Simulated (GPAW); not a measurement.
**HfSeS in GPAW: convergence with k mesh**

The system is HfSeS.

```
CELL_PARAMETERS angstrom
3.70204 0.00000 0.00000
-1.85102 3.20606 0.00000
0.00000 0.00000 6.28316
ATOMIC_POSITIONS crystal
Hf 0.00000 0.00000 0.98812
Se 0.33333 0.66667 0.24248
S 0.66667 0.33333 0.76939
```

The cell comes from a database or a generator and needn't be the stable form of this composition.

```yaml
Program: GPAW 26.7.0
Task: convergence study
Functional: PBE
Potentials_or_basis: GPAW PAW data sets (gpaw-data 1.2.1)
Cutoff: 600 eV
Basis: pw
k_mesh: 2 × 2 × 1
Occupations: fermi-dirac, width 0.05 eV
Spin: no spin polarisation
```

These are the settings of the first run; the series varies k mesh, with any setting tied to it.

Hardware: 1 thread of Arm Neoverse V1, with other jobs on the host.

Q: The values tried are 2 × 2 × 1, 3 × 3 × 2, 4 × 4 × 2, 4 × 4 × 3, 5 × 5 × 3, 6 × 6 × 4, 8 × 8 × 4, 9 × 9 × 5, 11 × 11 × 6, loosest first. From which on does the pressure stay within 0.1 GPa of the tightest run that finished?

A: From 6 × 6 × 4 on.

| k mesh | energy less the tightest run, at zero smearing (meV/atom) | pressure (GPa) | largest force (eV/Å) | gap on the mesh (eV) | SCF cycles | CPU time (s) | peak memory (GiB) |
| --- | --- | --- | --- | --- | --- | --- | --- |
| 2 × 2 × 1 | 382.82 | 4.71 | 0.212 | 0.687 | 11 | 5.2 | 0.15 |
| 3 × 3 × 2 | 84.17 | 2.85 | 0.141 | 0.891 | 11 | 9.6 | 0.16 |
| 4 × 4 × 2 | 33.78 | 2.36 | 0.260 | 0.746 | 11 | 12 | 0.16 |
| 4 × 4 × 3 | 32.58 | 2.33 | 0.264 | 0.797 | 11 | 13 | 0.16 |
| 5 × 5 × 3 | 12.82 | 2.10 | 0.289 | 0.843 | 11 | 16 | 0.17 |
| 6 × 6 × 4 | 5.07 | 1.98 | 0.307 | 0.782 | 11 | 30 | 0.18 |
| 8 × 8 × 4 | 0.88 | 1.91 | 0.322 | 0.790 | 11 | 42 | 0.2 |
| 9 × 9 × 5 | 0.35 | 1.89 | 0.324 | 0.815 | 11 | 59 | 0.23 |
| 11 × 11 × 6 | 0.00 | 1.88 | 0.327 | 0.807 | 11 | 98 | 0.28 |

Against the tightest run, the energy stays within 1 meV/atom from 8 × 8 × 4 on; the largest force stays within 0.005 eV/Å from 8 × 8 × 4 on; the gap on the mesh stays within 0.01 eV from 9 × 9 × 5 on. Meshes of other sizes hit other points, so gaps and Fermi surfaces needn't settle smoothly. The tightest run that finished is the yardstick and may itself not be fully converged.

Caveat, for the tightest run too: spin-orbit coupling is left out, which moves the levels of the heavy elements; an odd mesh through Γ misses points on the zone boundary, where band edges often lie; this functional lacks dispersion, which binds the layers, so the pressure and a relaxed spacing across them are unreliable.
